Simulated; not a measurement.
## Calculated 14N nuclear quadrupole resonance for TaNO

Cell: an entry of the Crystallography Open Database (COD).

Space group P2_1/c (No. 14); a = 4.9680, b = 5.0370, c = 5.1850 Å, β = 99.56°.

| site | Wyckoff | site symmetry | x | y | z |
| --- | --- | --- | --- | --- | --- |
| Ta | 4e | 1 | 0.2921 | 0.0440 | 0.2150 |
| N | 4e | 1 | 0.4425 | 0.7529 | 0.4819 |
| O | 4e | 1 | 0.0650 | 0.3331 | 0.3439 |

One atom of each set is listed.

All values are calculated (DFT, PBE, plane waves and PAW (field gradients read without the response of the frozen cores, which leaves them typically 4 to 6 % off), scalar-relativistic, 420 eV cutoff, Γ-centred 4×4×4 k-points, Fermi–Dirac smearing 0.02 eV), not measured.

14N: I = 1, Q = 20.44 mb (year-2017 value). Static lattice, zero field.

(1) Predict the zero-field 14N lines of each site.

Answers

(1) For I = 1 the lines are ν± = (3/4)|C_Q|(1 ± η/3) and ν₀ = |C_Q|η/2.

```csv
site,atoms,V_zz (10²¹ V/m²),C_Q (MHz),η,line frequencies (MHz)
N,4,1.12,0.551,0.46,"0.127, 0.350, 0.477"
```

At this cell the PBE pressure is 5 GPa, so with PBE the cell would grow if it were relaxed. The largest force is 0.5 eV/Å, so the atoms aren't at the calculated equilibrium and relaxing them would move these values. Without spin–orbit coupling the gradients at and beside Ta can be off by some per cent, at some sites by more.

Run time: the run behind this (12 atoms in its input) took 9.9 s of wall time on one thread of AMD EPYC 9R14 (Zen 4), with a peak memory of 0.53 GiB. Command: `dft run input.yaml --threads 1 --pin off --max-ram 3072MiB --backend cpu --events-out ev --progress --plain --runs-dir out`. The host was shared, and the program was a development build.
